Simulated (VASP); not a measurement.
Crystal: TaSe2.

```
Ta Se
1.0
     3.43000    0.00000    0.00000
    -1.71500    2.97047    0.00000
     0.00000    0.00000   12.71000
Ta Se
2 4
Cartesian
  0.0000 0.0000 9.5325
  0.0000 0.0000 3.1775
  1.7150 0.9902 11.2102
  0.0000 1.9803 4.8552
  1.7150 0.9902 7.8548
  0.0000 1.9803 1.4998
```

- Program: VASP 6.6.1
- Task: single point
- Functional: PBE
- Potentials or basis: VASP PAW PBE potentials, release 64 (Ta_pv, Se)
- Cutoff: 520 eV
- k mesh: 9 × 9 × 2
- Occupations: fermi-dirac, width 0.05 eV
- Spin: no spin polarisation

On this cell: pressure 3.3 GPa; largest force 0.091 eV/Å; band gap on the k mesh none (metal or under the smearing width).

The same run follows on a disturbed copy (atoms moved at random, drawn with an rms of 0.05 Å):

```
Ta Se
1.0
     3.43000    0.00000    0.00000
    -1.71500    2.97047    0.00000
     0.00000    0.00000   12.71000
Ta Se
2 4
Direct
  0.00259 0.99409 0.74905
  0.98634 0.00051 0.24681
  0.67172 0.32500 0.88594
  0.33489 0.66974 0.38481
  0.67024 0.34213 0.62109
  0.33356 0.66451 0.12107
```

Question: What changes?

Answer: The energy (extrapolated to zero smearing) moves by +18.6 meV/atom; pressure 3.4 GPa; largest force 1.668 eV/Å; band gap on the k mesh none (metal or under the smearing width).

Forces in eV/Å, atoms in the order of the input:
```
Ta  -0.068  0.279  1.074
Ta   0.674 -0.014  1.525
Se  -0.060  0.014 -0.501
Se  -0.278 -0.034 -0.581
Se   0.120 -0.292 -0.576
Se  -0.388  0.047 -0.942
```

Stress tensor (GPa, compression positive):
```
 3.37  0.44 -0.18
 0.44  3.80  0.42
-0.18  0.42  2.95
```

Caveats: this functional lacks dispersion, which binds the layers, so the pressure and a relaxed spacing across them are unreliable (some runs).

Cost: of two timed runs behind this (PBE single point; inputs of 6 atoms), the shorter needed 93 s of wall time and the longer 4.4 min, on one MPI rank of Intel Xeon 6975P-C (Granite Rapids). Launch command: `mpirun -np 1 vasp_std > vasp.out`. The hosts were shared with other jobs, which can slow a run.
